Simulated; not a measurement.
Ti3Al:

```xyz
4
Lattice="2.9275 0.0000 0.0000 -1.4638 2.5353 0.0000 0.0000 0.0000 9.2264" Properties=species:S:1:pos:R:3 pbc="T T T"
Ti    0.0000    1.6902    2.3011
Ti    0.0000    1.6902    6.9253
Ti    1.4638    0.8451    0.0000
Al    1.4638    0.8451    4.6132
```

The cell comes from a database or a generator and needn't be the stable form of this composition.

Base run:

- Program: an electronic-structure code
- Functional: r2SCAN
- Potentials or basis: all-electron LAPW, scalar-relativistic
- Cutoff: 209 eV
- Density cutoff: 837 eV
- Basis error allowed: 0.002 eV/atom
- k mesh: 10 × 10 × 3
- Occupations: fermi-dirac, width 0.05 eV
- Spin: no spin polarisation

Its results: pressure -0.8 GPa; largest force 0.008 eV/Å.

Problem. The run is repeated on the same cell with these changes: functional from r2SCAN to PBEsol. What comes out?

Solution. Pressure -3.4 GPa; largest force 0.080 eV/Å.

Not every run made on this cell is shown here.

Wall times with 4 atoms in the input: PBEsol band structure, 21 s; r2SCAN band structure, 21 s. They ran on 2 threads of AMD EPYC 7R43 (Zen 3). This isn't a like-for-like benchmark. The hosts were shared, so the times are rough. The program was a development build.
